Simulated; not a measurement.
Clean, relaxed (111) surface of HfO$_{2}$, space group Fm-3m (No. 225) (top face towards +c; held atoms: 1, 2, 3, 4, 5, 6, 7, 8, 9, 10, 11, 12, 13, 14, 15, 16):

```
CELL_PARAMETERS angstrom
7.17414 0.00000 0.00000
-3.58707 6.21299 0.00000
0.00000 0.00000 23.32208
ATOMIC_POSITIONS crystal
O 0.50000 0.50000 0.34302
O 0.50000 0.00000 0.34302
O 0.00000 0.50000 0.34302
O 0.00000 0.00000 0.34302
Hf 0.33333 0.16667 0.37442
Hf 0.33333 0.66667 0.37442
Hf 0.83333 0.16667 0.37442
Hf 0.83333 0.66667 0.37442
O 0.66667 0.33333 0.40581
O 0.66667 0.83333 0.40581
O 0.16667 0.33333 0.40581
O 0.16667 0.83333 0.40581
O 0.83333 0.66667 0.46860
O 0.83333 0.16667 0.46860
O 0.33333 0.66667 0.46860
O 0.33333 0.16667 0.46860
Hf 0.66667 0.33333 0.49970
Hf 0.66667 0.83333 0.49970
Hf 0.16667 0.33333 0.49970
Hf 0.16667 0.83333 0.49970
O 0.00000 0.50000 0.53159
O 0.00000 0.00000 0.53159
O 0.50000 0.50000 0.53159
O 0.50000 0.00000 0.53159
O 0.16667 0.83333 0.59218
O 0.16667 0.33333 0.59218
O 0.66667 0.83333 0.59218
O 0.66667 0.33333 0.59218
Hf 0.00000 0.50000 0.62373
Hf 0.00000 0.00000 0.62373
Hf 0.50000 0.50000 0.62373
Hf 0.50000 0.00000 0.62373
O 0.33333 0.66667 0.65787
O 0.33333 0.16667 0.65787
O 0.83333 0.66667 0.65787
O 0.83333 0.16667 0.65787
```

Level of theory: DFT PBE+D3(BJ), scalar-relativistic, plane waves, PAW. Plane waves to 420 eV, a k mesh through Γ of 3×3×1 on the computed 42-atom cell and Gaussian smearing (0.05 eV); no spin polarisation. A dipole correction removes the field between periodic images along c.

CH3OH is put on the top face, one molecule per 44.6 Å², and relaxed from 2 starts; the cell is lengthened along c to keep the vacuum. E_ads is per molecule, from the clean relaxed slab and the free relaxed molecule; negative means bound; no zero-point or thermal terms, forces under 0.04 eV/Å, and the free molecule is spin-polarised where open-shell. Heights count from the highest slab atom. Δp counts per cell along +c.

```csv
start,E_ads (eV),molecule,lowest atom's height (Å),shortest contact,Δp (e·Å)
"heteroatom down, lowest atom H over a top Hf site",-1.47,splits into H + H3CO,0.65,H–O 1.00 Å,+0.158
"random tilt, lowest atom H over a bridge O-O site",-1.47,splits into H + H3CO,0.65,H–O 1.00 Å,+0.152
```

Each end is the local minimum that its start leads to. The pieces were run without spin polarisation.

The reference crystal is the fluorite-type form of HfO2, which isn't its usual structure.

Wall times, where recorded: PBE+D3(BJ) cell relaxation (3 atoms), 2.6 s on 4 threads; PBE+D3(BJ) single point (3 runs, 6 to 42 atoms), 1.7 to 42 s each on 8 threads; PBE+D3(BJ) relaxation (4 runs, 6 to 42 atoms), 30 s to 27 min each on 4 to 8 threads. They ran on various Arm Neoverse and Intel Xeon processors. Launch command of the longest: `dft run input.yaml --threads 8 --pin off --max-ram 20480MiB --backend cpu --events-out ev --progress --plain --runs-dir out`. The times give a sense of scale, and aren't a controlled comparison. The hosts were shared with other jobs. The program was a development build.
